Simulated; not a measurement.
How far is PAW off for SrRh₂?

```xyz
6
Lattice="0.0000 3.8475 3.8475 3.8475 0.0000 3.8475 3.8475 3.8475 0.0000" Properties=species:S:1:pos:R:3 pbc="T T T"
Sr    3.8475    3.8475    3.8475
Sr    5.7713    5.7713    5.7713
Rh    0.9619    0.9619    0.9619
Rh    0.9619    2.8856    2.8856
Rh    2.8856    2.8856    0.9619
Rh    2.8856    0.9619    2.8856
```

Atoms are numbered in the order listed.

The cell is COD entry 1523824, as deposited and not checked against the literature; nothing was relaxed. It is an old determination, and later ones may differ.

All numbers are computed: DFT, PBE, PAW with the program's default frozen-core files, scalar-relativistic; DFT, PBE, all-electron PAW with datasets made for the crystal, scalar-relativistic; DFT, PBE, all-electron LAPW, scalar-relativistic.

For PAW: a Γ-centred 8×8×8 k mesh, Fermi–Dirac smearing of 0.08 eV, cutoff 420 eV, no spin polarisation. The crystal-made all-electron datasets (AE datasets) take a cutoff of 260 eV at this cell. LAPW targets a basis error of 1 meV/atom. The runs share mesh, smearing and spin set-up. Plane-wave (PAW) pressures include the program's estimate of the Pulay term.

Stress and pressure are positive in compression.

Levels count from the Fermi level.

| quantity | PAW | AE datasets | LAPW |
| --- | --- | --- | --- |
| pressure (GPa) | 2.57 | 2.56 | 2.56 |
| highest filled level at X (eV) | -0.227 | -0.227 | -0.227 |
| lowest empty level at X (eV) | 1.893 | 1.892 | 1.893 |
| highest filled level at K (eV) | -0.109 | -0.109 | -0.109 |
| lowest empty level at K (eV) | 0.193 | 0.193 | 0.193 |
| highest filled level at Γ (eV) | -0.257 | -0.257 | -0.257 |
| lowest empty level at Γ (eV) | 1.185 | 1.184 | 1.184 |

Run times: 3 timed runs behind this (inputs of 6 atoms) took 20 s to 2 min of wall time each, on 2 threads (processor not recorded). The program was a development build.
